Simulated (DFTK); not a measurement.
# YSb (Fm-3m) in DFTK: equation of state

Aim: energy against volume of YSb in PBEsol, for its equilibrium volume and stiffness.

All numbers are computed with DFTK 0.8.2; they aren't measurements. Logs are shortened: lines on timing, memory, paths and dates and some standing lists are left out, and cuts for length are marked.

## (1) The structure

The structure is cubic, space group Fm-3m (No. 225). Conventional cell: a = 6.190 Å, b = 6.190 Å, c = 6.190 Å, α = 90.00°, β = 90.00°, γ = 90.00°. Around Sb (site symmetry m-3m) lie 6 Y at 3.10 Å. Y (site symmetry m-3m) has 6 Sb at 3.10 Å as nearest neighbours.

## (2) Equation of state, PBEsol

Input file run.jl:

```julia
using DFTK
using PseudoPotentialData
using Unitful, UnitfulAtomic
using LinearAlgebra, Printf
include("save.jl")
disable_threading()

# lattice vectors are the columns
lattice = austrip(1u"Å") * [           0.0          3.095          3.095;
                    3.095            0.0          3.095;
                    3.095          3.095            0.0]
symbols   = [:Sb, :Y]
positions = [[0.0, 0.0, 0.0],
             [0.5, 0.5, 0.5]]
pseudopotentials = PseudoFamily("dojo.nc.sr.pbesol.v0_4_1.standard.upf")
elements = Dict(s => ElementPsp(s, pseudopotentials) for s in unique(symbols))
atoms    = [elements[s] for s in symbols]

build_model(lattice, positions; symmetries=true) =
    model_DFT(lattice, atoms, positions;
              functionals=PBEsol(),
              temperature=austrip(0.05u"eV"),
              smearing=Smearing.FermiDirac(),
              symmetries)
Ecut  = 40.0  # hartree
kgrid = [8, 8, 8]
tol   = 1e-6
to_GPa = ustrip(uconvert(u"GPa", 1u"hartree/bohr^3"))

results["points"] = []
for scale in [0.94, 0.96, 0.98, 1.0, 1.02, 1.04, 1.06]
    println("\n=== scale = ", scale)
    model = build_model(cbrt(scale) * lattice, positions)
    basis = PlaneWaveBasis(model; Ecut, kgrid)
    t0 = time()
    scfres = self_consistent_field(basis;
                                   tol,
                                   nbandsalg=AdaptiveBands(model; n_bands_converge=18))
    seconds = time() - t0
    @printf "SCF: %d iterations, %.1f s\n" scfres.n_iter seconds
    forces = compute_forces_cart(scfres)
    stress = compute_stresses_cart(scfres)
    @printf "V = %.5f Å^3  F = %.8f Ha  max force = %.5f eV/Å  p = %.4f GPa\n" ustrip(auconvert(u"Å^3", model.unit_cell_volume)) scfres.energies.total ustrip(auconvert(u"eV/Å", maximum(norm, forces))) (-tr(stress) / 3 * to_GPa)
    push!(results["points"], save_scf!(scfres; forces, stress, d=Dict{String,Any}("seconds" => seconds, "n_matvec" => get(scfres, :n_matvec, 0))))
end

# third-order Birch-Murnaghan fit in x = V^(-2/3)
V = [0.94, 0.96, 0.98, 1.0, 1.02, 1.04, 1.06] * abs(det(lattice))
E = [p["total"] for p in results["points"]]
x = V .^ (-2 / 3)
c = [x .^ 0 x x .^ 2 x .^ 3] \ E
Δ = c[3]^2 - 3c[2] * c[4]
if Δ > 0
    x0 = (-c[3] + sqrt(Δ)) / 3c[4]
    B0 = 4 / 9 * x0^(7 / 2) * (2c[3] + 6c[4] * x0)
    @printf "V0 = %.4f Å^3  B0 = %.2f GPa\n" ustrip(auconvert(u"Å^3", x0^(-3 / 2))) B0 * to_GPa
end
```

Potentials or basis: dojo.nc.sr.pbesol.v0_4_1.standard.upf (PBEsol).

On the command line:

```bash
> julia --threads=1 run.jl  # save.jl only writes the numbers to a file and isn't shown; printed stress counts tension as positive; times include loading and compiling
```

Log:

```text
=== scale = 0.94
n     Energy            log10(ΔE)   log10(Δρ)   Diag   Δtime
---   ---------------   ---------   ---------   ----   ------
  1   -131.6460662834                   -0.99    5.0    10.7s
  2   -131.6520808722       -2.22       -1.45    1.1    4.29s
  3   -131.6531344131       -2.98       -1.80    2.9    6.00s
  4   -131.6534276758       -3.53       -2.57    2.2    4.63s
  5   -131.6534398822       -4.91       -3.11    3.0    5.45s
  6   -131.6534400449       -6.79       -3.53    2.6    5.75s
  7   -131.6534400753       -7.52       -4.12    1.6    4.44s
  8   -131.6534400791       -8.42       -4.54    2.1    4.42s
  9   -131.6534400798       -9.13       -5.23    2.1    5.63s
 10   -131.6534400798      -10.57       -5.77    2.3    5.04s
[... 57 further cycles ...]
  2   -131.6478394158       -2.10       -1.40    1.2    5.88s
  3   -131.6496837615       -2.73       -1.73    3.0    6.79s
  4   -131.6502215818       -3.27       -2.39    2.1    6.68s
  5   -131.6502548925       -4.48       -2.93    3.0    7.17s
  6   -131.6502555187       -6.20       -3.34    2.4    7.48s
  7   -131.6502556427       -6.91       -4.01    1.9    6.01s
  8   -131.6502556505       -8.11       -4.35    2.2    7.05s
  9   -131.6502556520       -8.84       -4.64    2.0    6.96s
 10   -131.6502556521       -9.77       -5.44    1.2    5.89s
 11   -131.6502556521      -10.74       -6.29    2.7    7.35s
SCF: 11 iterations, 81.1 s
V = 62.85181 Å^3  F = -131.65025565 Ha  max force = 0.00000 eV/Å  p = -5.1143 GPa
V0 = 57.2688 Å^3  B0 = 65.64 GPa
```

Run time: 15 min. Hardware: 1 thread of Intel Xeon 6975P-C (Granite Rapids), shared host; peak memory 2 GiB.

Results:

```yaml
Equilibrium_volume: 28.63 Å³/atom
Bulk_modulus: 66 GPa
Pressure_derivative_of_the_bulk_modulus: 4.0
```

Energy against volume, from the lowest point:
```csv
volume (Å³/atom),energy (meV/atom)
27.868,4.17
28.461,0.00
29.054,1.01
29.647,6.70
30.240,16.62
30.833,30.34
31.426,47.50
```

Spin-orbit coupling is left out, which matters for the levels of Sb.

## (3) Single point, PBEsol, 27.87 Å³/atom (volume scaled by 0.94)

run.jl is that of step 2.

Potentials or basis: dojo.nc.sr.pbesol.v0_4_1.standard.upf (PBEsol).

On the command line:

```bash
> julia --threads=1 run.jl  # one pass of the loop, scale = 0.94; save.jl only writes the numbers to a file and isn't shown; printed stress counts tension as positive; times include loading and compiling
```

Run time: 63 s. Hardware: 1 thread of Intel Xeon 6975P-C (Granite Rapids), shared host.

The run converged. Its results:

```
Free energy            : -3582.4726 eV
Pressure               : 1.8 GPa
Band gap on the k mesh : none (metal or under the smearing width)
```

## (4) Single point, PBEsol, 28.46 Å³/atom (volume scaled by 0.96)

run.jl is that of step 3.

On the command line:

```bash
> julia --threads=1 run.jl  # one pass of the loop, scale = 0.96; save.jl only writes the numbers to a file and isn't shown; printed stress counts tension as positive; times include loading and compiling
```

It took 62 s on 1 thread of Intel Xeon 6975P-C (Granite Rapids), shared host.

The run converged. Its results:

```yaml
Free_energy: -3582.4809 eV
Pressure: 0.4 GPa
Band_gap_on_the_k_mesh: none (metal or under the smearing width)
```

## (5) Single point, PBEsol, 29.05 Å³/atom (volume scaled by 0.98)

run.jl is that of step 4.

On the command line:

```bash
> julia --threads=1 run.jl  # one pass of the loop, scale = 0.98; save.jl only writes the numbers to a file and isn't shown; printed stress counts tension as positive; times include loading and compiling
```

Wall time 63 s (1 thread of Intel Xeon 6975P-C (Granite Rapids), shared host).

The run converged. Its results:

- Free energy: -3582.4789 eV
- Pressure: -1.0 GPa
- Band gap on the k mesh: none (metal or under the smearing width)

## (6) Single point, PBEsol, 29.65 Å³/atom

run.jl is that of step 5.

Potentials or basis: dojo.nc.sr.pbesol.v0_4_1.standard.upf (PBEsol).

On the command line:

```bash
> julia --threads=1 run.jl  # one pass of the loop, scale = 1.0; save.jl only writes the numbers to a file and isn't shown; printed stress counts tension as positive; times include loading and compiling
```

It took 69 s on 1 thread of Intel Xeon 6975P-C (Granite Rapids), shared host.

Results (log left out):

| Item | Value |
| --- | --- |
| Free energy | -3582.4675 eV |
| Pressure | -2.2 GPa |
| Band gap on the k mesh | none (metal or under the smearing width) |

## (7) Single point, PBEsol, 30.24 Å³/atom (volume scaled by 1.02)

run.jl is that of step 6.

On the command line:

```bash
> julia --threads=1 run.jl  # one pass of the loop, scale = 1.02; save.jl only writes the numbers to a file and isn't shown; printed stress counts tension as positive; times include loading and compiling
```

Wall time 77 s (1 thread of Intel Xeon 6975P-C (Granite Rapids), shared host).

The run converged. Its results:

```
Free energy            : -3582.4477 eV
Pressure               : -3.3 GPa
Band gap on the k mesh : none (metal or under the smearing width)
```

## (8) Single point, PBEsol, 30.83 Å³/atom (volume scaled by 1.04)

run.jl is that of step 7.

On the command line:

```bash
> julia --threads=1 run.jl  # one pass of the loop, scale = 1.04; save.jl only writes the numbers to a file and isn't shown; printed stress counts tension as positive; times include loading and compiling
```

It took 67 s on 1 thread of Intel Xeon 6975P-C (Granite Rapids), shared host.

The run converged. Its results:

- Free energy: -3582.4203 eV
- Pressure: -4.2 GPa
- Band gap on the k mesh: none (metal or under the smearing width)

## (9) Single point, PBEsol, 31.43 Å³/atom (volume scaled by 1.06)

run.jl is that of step 8.

Potentials or basis: dojo.nc.sr.pbesol.v0_4_1.standard.upf (PBEsol).

On the command line:

```bash
> julia --threads=1 run.jl  # one pass of the loop, scale = 1.06; save.jl only writes the numbers to a file and isn't shown; printed stress counts tension as positive; times include loading and compiling
```

Run time: 81 s. Hardware: 1 thread of Intel Xeon 6975P-C (Granite Rapids), shared host.

Results (log left out):

- Free energy: -3582.3860 eV
- Pressure: -5.1 GPa
- Band gap on the k mesh: none (metal or under the smearing width)
